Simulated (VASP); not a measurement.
SiO2: Born charges and dielectric tensor with LDA

SiO2:

```xyz
9
Lattice="4.8609 0.0000 0.0000 -2.4305 4.2097 0.0000 0.0000 0.0000 5.3631" Properties=species:S:1:pos:R:3 pbc="T T T"
Si    2.6072    0.0000    1.7877
Si    3.5573    2.2579    3.5754
Si    1.1269    1.9518    0.0000
O     1.6740    0.5610    0.5959
O     3.5381    1.1692    2.3836
O     2.0793    2.4795    4.1714
O    -0.3512    1.7302    4.7672
O    -0.7565    3.6487    2.9795
O     1.1077    3.0405    1.1917
```

```yaml
Program: VASP 6.6.1
Task: Born charges and dielectric tensor
Functional: LDA
Potentials_or_basis: VASP PAW LDA potentials, release 64 (Si, O)
Cutoff: 600 eV
k_mesh: 3 × 3 × 2
Occupations: gaussian, width 0.02 eV
Spin: no spin polarisation
Further_INCAR_settings: ALGO = Fast; EDIFF = 1e-08; IBRION = 8; NSW = 1
```

```json
{"Band gap on the k mesh": "5.83 eV, indirect (least direct gap 6.12 eV)", "Electronic dielectric tensor (diagonal)": "2.52, 2.52, 2.56", "Born charges (mean of the diagonal)": "Si +3.34; O -1.67 e", "Highest phonon frequency at Γ, LO-TO splitting left out": "1149 cm⁻¹"}
```

Levels at points of the mesh, in eV from the valence-band top:
```tsv
k point	band 21	band 22	band 23	band 24	band 25	band 26	band 27	band 28
(0.00, 0.00, 0.00)	-1.05	-0.87	-0.29	-0.29	5.83	9.03	9.03	9.72
(0.00, 0.00, 0.50)	-1.29	-0.30	-0.30	-0.07	7.81	7.82	8.79	9.44
```

Phonon frequencies in cm⁻¹ (negative: imaginary):
```csv
q point,frequencies
"(0.000, 0.000, 0.000)",-1 0 0 130 132 229 257 257 337 342 375 376 437 437 458 485 695 696 773 794 794 1070 1071 1081 1086 1148 1149
```

Electronic dielectric tensor:
```
2.52 0.00 0.00
0.00 2.52 0.00
0.00 0.00 2.56
```

Born effective charge tensors (e):
atom 1, Si
```
 2.99  0.00  0.00
 0.00  3.62 -0.32
 0.00  0.28  3.42
```
atom 2, Si
```
 3.46  0.27  0.28
 0.27  3.14  0.16
-0.24 -0.14  3.42
```
atom 3, Si
```
 3.46 -0.27 -0.28
-0.27  3.14  0.16
 0.24 -0.14  3.42
```
atom 4, O
```
-1.42  0.49 -0.43
 0.55 -1.88  0.60
-0.50  0.56 -1.71
```
atom 5, O
```
-1.31 -0.49 -0.30
-0.43 -1.99 -0.67
-0.23 -0.71 -1.71
```
atom 6, O
```
-2.22 -0.09  0.73
-0.03 -1.08  0.07
 0.73  0.15 -1.71
```
atom 7, O
```
-2.22  0.09 -0.73
 0.03 -1.08  0.07
-0.73  0.15 -1.71
```
atom 8, O
```
-1.42 -0.49  0.43
-0.55 -1.88  0.60
 0.50  0.56 -1.71
```
atom 9, O
```
-1.31  0.49  0.30
 0.43 -1.99 -0.67
 0.23 -0.71 -1.71
```

Wall time 15 min on 1 thread of Intel(R) Xeon(R) 6975P-C (Granite Rapids) (shared host), peak memory 0.37 GiB.

Caveat: the k mesh is coarse (spacing up to 0.59 Å⁻¹), so the values aren't converged; an odd mesh through Γ misses points on the zone boundary, where band edges often lie; the cell was measured hot, at 923 K.
